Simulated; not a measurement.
Space group P6_3/mmc (No. 194). a = 4.028 Å, b = 4.028 Å, c = 5.101 Å, α = 90.00°, β = 90.00°, γ = 120.00°
| atom | site | symmetry | x | y | z |
| --- | --- | --- | --- | --- | --- |
| Ni | 2d | -6m2 | 0.6667 | 0.3333 | 0.2500 |
| Ni | 2a | -3m. | 0.0000 | 0.0000 | 0.0000 |
| Ge | 2c | -6m2 | 0.6667 | 0.3333 | 0.7500 |

Equation of state of this Ni2Ge structure (not necessarily the ground state), with shape and atoms relaxed at each volume where symmetry leaves them free. It has no gap at any of these volumes. Theory: DFT PBE, scalar-relativistic, plane waves, PAW.

Settings: cutoff 420 eV, Γ-centred mesh 12×12×8 on the computed 6-atom cell, Gaussian smearing of 0.10 eV; no spin polarisation.

| V (Å³/atom) | E − E(largest V) (meV/atom) | P (GPa) |
| --- | --- | --- |
| 10.510 | 65.94 | 30.45 |
| 10.868 | 9.13 | 20.71 |
| 11.227 | -27.71 | 12.55 |
| 11.585 | -47.83 | 5.72 |
| 11.943 | -53.95 | 0.00 |
| 12.302 | -48.35 | -4.79 |
| 12.660 | -32.96 | -8.78 |
| 13.138 | 0.00 | -13.07 |

Task: Fit a third-order Birch–Murnaghan equation to E(V).

Result: V0 = 11.94 Å³/atom, B0 = 174 GPa, B0' = 4.9.

Wall time of the runs with 6 atoms in the input, where recorded: PBE fixed-volume relaxation (7 runs), 62 to 73 s each; PBE cell relaxation, 1.8 min. They ran on one thread of Intel Xeon Platinum 8375C (Ice Lake). The times give a sense of scale, and aren't a controlled comparison. The hosts were shared, so the times are rough. The program was a development build.
